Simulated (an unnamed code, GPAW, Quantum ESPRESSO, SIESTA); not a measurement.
# TiAs: 6 runs at one level of theory

```
As Ti
1.0
     3.68019    0.00000    0.00000
    -1.84009    3.18714    0.00000
     0.00000    0.00000    6.02367
As Ti
2 2
Direct
  0.33333 0.66667 0.25000
  0.66667 0.33333 0.75000
  0.00000 0.00000 0.00000
  0.00000 0.00000 0.50000
```

The cell is a database's computed one, not the measured one.

Alike in all runs: task band structure; functional PBEsol; k mesh 8 × 8 × 5; occupations fermi-dirac, width 0.05 eV; no spin polarisation; no spin-orbit coupling. Pressure is positive in compression and, in plane waves, holds the error of the finite cutoff, which the unnamed code's Pulay term estimates and takes out.

```tsv
program and potentials	plane-wave cutoff (eV)	notes	pressure (GPa)
unnamed code, PAW datasets made for the crystal	320	13.5 valence electrons an atom on average	-3.52
Quantum ESPRESSO, PseudoDojo 0.4.1 SR PBEsol standard	1143	13.5 valence electrons an atom on average	-3.50
SIESTA, files PseudoDojo sr-pbesol-0.4.1-standard, DZP (energy shift 0.003 Ry; two zetas on semicore shells)	-	atomic basis; 13.5 valence electrons an atom on average	-1.79
GPAW, PAW data sets generated for this functional	600	8.5 valence electrons an atom on average	?
unnamed code, all-electron LAPW, scalar-relativistic	-	-	-3.52
Quantum ESPRESSO, GBRV 1.5 PBEsol	612	8.5 valence electrons an atom on average	-3.16
```

**Question.** Estimate from the other rows what the run with GPAW, PAW data sets generated for this functional gave.

**Answer.** Pressure -3.42 GPa. The other rows, which needn't bracket it: pressure -3.52 to -1.79.

Timing (inputs of 4 atoms), wall time: PBEsol band structure in the unnamed code (2 runs), 38 to 53 s each on 2 threads. Each time covers all that its run computed. The hosts were shared with other jobs. The unnamed code was a development build. The version of Quantum ESPRESSO was 7.5.
